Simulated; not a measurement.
## Deforming CsH

```
Cs H
1.0
     0.00000    3.19125    3.19125
     3.19125    0.00000    3.19125
     3.19125    3.19125    0.00000
Cs H
1 1
Direct
  0.00000 0.00000 0.00000
  0.50000 0.50000 0.50000
```

Atom numbers follow the list: Cs1, H2.

The conventional cell has a = 6.383 Å, b = 6.383 Å, c = 6.383 Å, α = 90.00°, β = 90.00°, γ = 90.00°. Cs (atom 1) has 6 H at 3.19 Å as nearest neighbours. H (atom 2) is surrounded by 6 Cs at 3.19 Å.

Structure from Materials Project entry mp-1057286 (possibly hypothetical), not relaxed further.

Spin–orbit coupling is left out, though it moves levels of the heavy atoms by tenths of an eV or more.

Method: DFT, r2SCAN, all-electron LAPW, scalar-relativistic.

Settings: a Γ-centred 7×7×7 k mesh, Fermi–Dirac smearing of 0.02 eV, basis error target 0.5 meV/atom, no spin polarisation.

The unchanged cell is at -0.01 GPa.

x, y and z are the Cartesian axes of the cell as listed; fractional coordinates follow a strain, and an engineering shear is twice the off-diagonal strain component.

**Question.** One change gave: energy change under 1 meV/atom; stress change (xx, yy, zz, yz, xz, xy) 0.00, 0.00, -0.01, 0.00, 0.00, -0.14 GPa, compression positive; gap on the k mesh 2.91 → 2.90 eV. Which change was it?
A. equal xy, yz and zx engineering shear strains of -2 %
B. atom 1 (Cs) moved by (0.0300, 0.0000, 0.0000) Å
C. xy engineering shear strain of +3 %

**Answer.** C. For equal xy, yz and zx engineering shear strains of -2 %: energy change under 1 meV/atom; stress change (xx, yy, zz, yz, xz, xy) 0.00, 0.00, 0.00, 0.09, 0.09, 0.09 GPa, compression positive; gap on the k mesh 2.91 → 2.90 eV. For atom 1 (Cs) moved by (0.0300, 0.0000, 0.0000) Å: energy change under 1 meV/atom; stress change (xx, yy, zz, yz, xz, xy) 0.01, 0.00, 0.00, 0.00, 0.00, 0.00 GPa, compression positive; change of the force on Cs1 (-0.018, 0.000, 0.000) eV/Å; gap on the k mesh 2.91 → 2.91 eV.

Run times: 4 timed runs behind this (inputs of 2 atoms) took 3.8 to 7.6 s of wall time each, on one thread of Arm Neoverse V2 (where recorded). Launch command: `dft run input.yaml --threads 1 --pin off --max-ram 2048MiB --backend cpu --events-out ev --progress --plain --runs-dir out`. Some hosts were shared, and the program was a development build.
